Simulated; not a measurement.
Energy ranking of MnGa₆ structures

All numbers below come from an electronic-structure code, DFT PBE, scalar-relativistic, plane waves, PAW. Settings: cutoff 420 eV, Γ-centred meshes no coarser than 0.19 Å⁻¹ for metals and 0.3 Å⁻¹ for insulators (2π included), Gaussian smearing.

All energies are static (0 K, no zero-point motion). The comparison covers the computed candidates alone. The k mesh leaves about 4 meV/atom of noise in metals. Magnetic atoms first started from parallel or listed moments, and other orders weren't tried. A dash marks a run without spin. The functional can misorder magnetic and non-magnetic phases.

```json
{"#": "1", "started from": "database cell", "space group": "Cmcm (No. 63)", "atoms": "14", "V (Å³/atom)": "16.1", "ΔE (meV/atom)": "0", "gap on mesh (eV)": "0.00", "net m per atom / largest site m (μB)": "-"}
{"#": "2", "started from": "sites of a reported CaB6 cell", "space group": "Pm-3m (No. 221)", "atoms": "7", "V (Å³/atom)": "31.7", "ΔE (meV/atom)": "741", "gap on mesh (eV)": "0.00", "net m per atom / largest site m (μB)": "0.81 / 5.39"}
```

The lowest structure: Space group Cmcm (No. 63), orthorhombic, a = 7.602 Å, b = 6.567 Å, c = 9.026 Å. Mn is coordinated by 10 Ga at 2.46–2.66 Å; Ga on Wyckoff site e (4 atoms of the primitive cell) is coordinated by 1 Ga at 2.62 Å, 2 Mn at 2.64 Å and 8 Ga at 2.78–2.93 Å; around Ga on Wyckoff site f (4 atoms of the primitive cell) lie 1 Mn at 2.46 Å, 1 Ga at 2.48 Å and 9 Ga at 2.66–3.03 Å; Ga on Wyckoff site g (4 atoms of the primitive cell) has 2 Mn at 2.57–2.66 Å and 9 Ga at 2.77–3.03 Å. Its energy against the elements is -0.02 eV/atom. The zero of energy is the lowest elemental structures computed at the same level; no fitted shifts are applied.

```xyz
14
Lattice="3.8009 -3.2836 0.0000 3.8009 3.2836 0.0000 0.0000 0.0000 9.0264" Properties=species:S:1:pos:R:3 pbc="T T T"
Mn    3.8009   -0.3871    2.2566
Mn    3.8009    0.3871    6.7698
Ga    5.1127    0.0000    4.5132
Ga    5.1127    0.0000    0.0000
Ga    2.4892    0.0000    4.5132
Ga    2.4892    0.0000    0.0000
Ga    3.8009   -2.4560    3.5888
Ga    3.8009    2.4560    5.4376
Ga    3.8009   -2.4560    0.9244
Ga    3.8009    2.4560    8.1021
Ga    5.1863    1.7723    2.2566
Ga    5.1863   -1.7723    6.7698
Ga    2.4156   -1.7723    6.7698
Ga    2.4156    1.7723    2.2566
```

The second: Space group Pm-3m (No. 221), cubic, a = 6.053 Å. Mn is coordinated by 24 Ga at 4.44 Å; Ga has 1 Ga at 2.36 Å and 4 Ga at 2.61 Å.

Cost: 6 of the runs behind this (inputs of 4 to 29 atoms) needed 28 s to 4.2 min of wall time each (median 3.4 min), on 1 to 10 threads of Intel Xeon Platinum 8259CL (Skylake/Cascade Lake) or Intel Xeon Platinum 8375C (Ice Lake), where recorded. Some hosts were shared with other jobs. The program was a development build.
